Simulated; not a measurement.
A relaxation computed with an electronic-structure code, from input to last step.

```yaml
crystal:
  lattice:
    - [-0.0368309926, 3.9065406203, 3.9433716129]
    - [3.9065406203, -0.0368309926, 3.9433716129]
    - [3.8697096276, 3.8697096276, 0.0]
  atoms:
    - { symbol: Sr, position: [0.5, 0.5, 0.5] }
    - { symbol: Sr, position: [0.75, 0.75, 0.75] }
    - { symbol: Pd, position: [0.125, 0.125, 0.125] }
    - { symbol: Pd, position: [0.625, 0.125, 0.125] }
    - { symbol: Pd, position: [0.125, 0.125, 0.625] }
    - { symbol: Pd, position: [0.125, 0.625, 0.125] }
basis:
  ecutwfc: 500
kpoints:
  mp_grid: { grid: [8, 8, 8] }
hamiltonian:
  xc: r2scan
scf:
  occupations: { method: gaussian, width: 0.1 }
output:
  forces: true
  stress: true
  eigenvalues: true
relax:
  adjacent_minimum: "off"
  f_tol: 0.008
  max_steps: 40
  cell: { stress_tol: 0.015, fix: [c, angles] }
```

```bash
dft run input.yaml --threads 1 --pin off --max-ram 2560MiB --backend cpu --events-out ev --progress --plain --runs-dir out
```

Level of theory: DFT r2SCAN, scalar-relativistic, plane waves, PAW.

Of 5 frames 4 are shown, positions in Å and forces in eV/Å; the SCF threshold varies from step to step. Steps run on the plane waves of an earlier cell, with a Pulay correction in the pressure. The basis is chosen afresh for the last frame, the zero of the energies, and at times for earlier ones too; energy and pressure can step there, also at an unchanged geometry. Where two frames share a geometry here, they differ by under 2 meV/atom and 0.3 GPa.

```xyz
6
Lattice="-0.0368 3.9065 3.9434 3.9065 -0.0368 3.9434 3.8697 3.8697 0.0000" Properties=species:S:1:pos:R:3:forces:R:3 pbc="T T T" step=1 free_energy_over_end_meV_per_atom=0.11 pressure_GPa=0.71
Sr    3.8697    3.8697    3.9434    0.0000    0.0000   -0.0559
Sr    5.8046    5.8046    5.9151    0.0000    0.0000    0.0559
Pd    0.9674    0.9674    0.9858    0.0000    0.0000    0.0000
Pd    0.9490    2.9207    2.9575    0.0000    0.0000    0.0000
Pd    2.9023    2.9023    0.9858    0.0000    0.0000    0.0000
Pd    2.9207    0.9490    2.9575    0.0000    0.0000    0.0000
6
Lattice="-0.0380 3.9099 3.9490 3.9099 -0.0380 3.9490 3.8697 3.8697 0.0022" Properties=species:S:1:pos:R:3:forces:R:3 pbc="T T T" step=2 free_energy_over_end_meV_per_atom=0.07 pressure_GPa=0.51
Sr    3.8707    3.8707    3.9349    0.0021    0.0021    0.0324
Sr    5.8063    5.8063    5.9402   -0.0021   -0.0021   -0.0324
Pd    0.9677    0.9677    0.9875    0.0000    0.0000    0.0000
Pd    0.9487    2.9227    2.9620    0.0000    0.0000    0.0000
Pd    2.9026    2.9026    0.9886    0.0000    0.0000    0.0000
Pd    2.9227    0.9487    2.9620    0.0000    0.0000    0.0000
6
Lattice="-0.0379 3.9097 3.9486 3.9097 -0.0379 3.9486 3.8697 3.8697 0.0020" Properties=species:S:1:pos:R:3:forces:R:3 pbc="T T T" step=3 free_energy_over_end_meV_per_atom=0.04 pressure_GPa=0.52
Sr    3.8709    3.8709    3.9400    0.0005    0.0005   -0.0004
Sr    5.8060    5.8060    5.9340   -0.0005   -0.0005    0.0004
Pd    0.9677    0.9677    0.9874    0.0000    0.0000    0.0000
Pd    0.9487    2.9225    2.9617    0.0000    0.0000    0.0000
Pd    2.9025    2.9025    0.9884    0.0000    0.0000    0.0000
Pd    2.9225    0.9487    2.9617    0.0000    0.0000    0.0000
6
Lattice="-0.0378 3.9094 3.9482 3.9094 -0.0378 3.9482 3.8697 3.8697 0.0019" Properties=species:S:1:pos:R:3:forces:R:3 pbc="T T T" step=5 free_energy_over_end_meV_per_atom=0.00 pressure_GPa=0.54
Sr    3.8709    3.8709    3.9395    0.0000    0.0000   -0.0002
Sr    5.8058    5.8058    5.9333    0.0000    0.0000    0.0002
Pd    0.9677    0.9677    0.9873    0.0000    0.0000    0.0000
Pd    0.9488    2.9224    2.9614    0.0000    0.0000    0.0000
Pd    2.9025    2.9025    0.9882    0.0000    0.0000    0.0000
Pd    2.9224    0.9488    2.9614    0.0000    0.0000    0.0000
```

The run took 9.4 min on 1 thread of Arm Neoverse V2, on a shared host, peak memory 1.3 GiB.